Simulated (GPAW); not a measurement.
The system is CuO.

```xyz
4
Lattice="1.9910 -2.1536 0.0000 1.9910 2.1536 0.0000 0.0000 0.0000 5.1559" Properties=species:S:1:pos:R:3 pbc="T T T"
Cu    0.9955   -1.0768    0.0000
Cu    0.9955    1.0768    2.5780
O     1.9910    0.0000    1.2890
O     1.9910    0.0000    3.8669
```

Measurements of this composition are mostly on another form, of space group No. 15.

```yaml
Program: GPAW 26.7.0
Task: relaxation of cell and atoms
Functional: PBEsol
Dispersion: D4
Potentials_or_basis: PAW data sets generated in the run's folder for this functional
Cutoff: 800 eV
Basis: pw
k_mesh: 6 × 6 × 4
Occupations: fermi-dirac, width 0.05 eV
Spin: no spin polarisation
```

At the start: pressure -5.9 GPa; volume 11.05 Å³/atom.

How do energy, volume and symmetry change on relaxing?

Over 9 steps the energy falls by 6.1 meV/atom and the volume is 10.63 Å³/atom (-3.8 %); space group Cccm (No. 66, to 0.05 Å).

The path:
| step | energy change (eV) | largest force (eV/Å) | pressure (GPa) | volume (Å³) |
| --- | --- | --- | --- | --- |
| 1 | 0.0000 | 0.0000 | -5.94 | 44.21 |
| 2 | -0.0061 | 0.0000 | -5.25 | 44.02 |
| 3 | -0.0227 | 0.0001 | 0.23 | 42.63 |
| 4 | -0.0232 | 0.0000 | -0.03 | 42.68 |
| 5 | -0.0238 | 0.0000 | -0.33 | 42.74 |
| 6 | -0.0245 | 0.0001 | -0.63 | 42.77 |
| 7 | -0.0249 | 0.0002 | -0.59 | 42.70 |
| 8 | -0.0247 | 0.0002 | -0.25 | 42.59 |
| 9 | -0.0246 | 0.0001 | -0.02 | 42.54 |

Final structure:
```cif
data_structure
_symmetry_space_group_name_H-M 'P 1'
_symmetry_Int_Tables_number 1
_cell_length_a 2.8826
_cell_length_b 2.8826
_cell_length_c 5.1324
_cell_angle_alpha 90.000
_cell_angle_beta 90.000
_cell_angle_gamma 94.093
_cell_volume 42.54
loop_
_atom_site_label
_atom_site_type_symbol
_atom_site_fract_x
_atom_site_fract_y
_atom_site_fract_z
_atom_site_occupancy
Cu1 Cu 0.50000 0.00000 0.00000 1
Cu2 Cu 0.00000 0.50000 0.50000 1
O1 O 0.50000 0.50000 0.25000 1
O2 O 0.50000 0.50000 0.75000 1
```

Caveat: with this Cu data set, volumes or pressures lay over 1.5 % or 2 GPa off other programs in two to four cells of ten; the real-space grid changes only in steps as the cell moves; the run has no spin polarisation; pairwise dispersion overbinds metals, which lowers pressure and volume.

The PBEsol+D4 cell relaxation behind this (4 atoms in its input) took 5.2 min of wall time on one thread of Intel Xeon 6975P-C (Granite Rapids). The host was shared with other jobs.
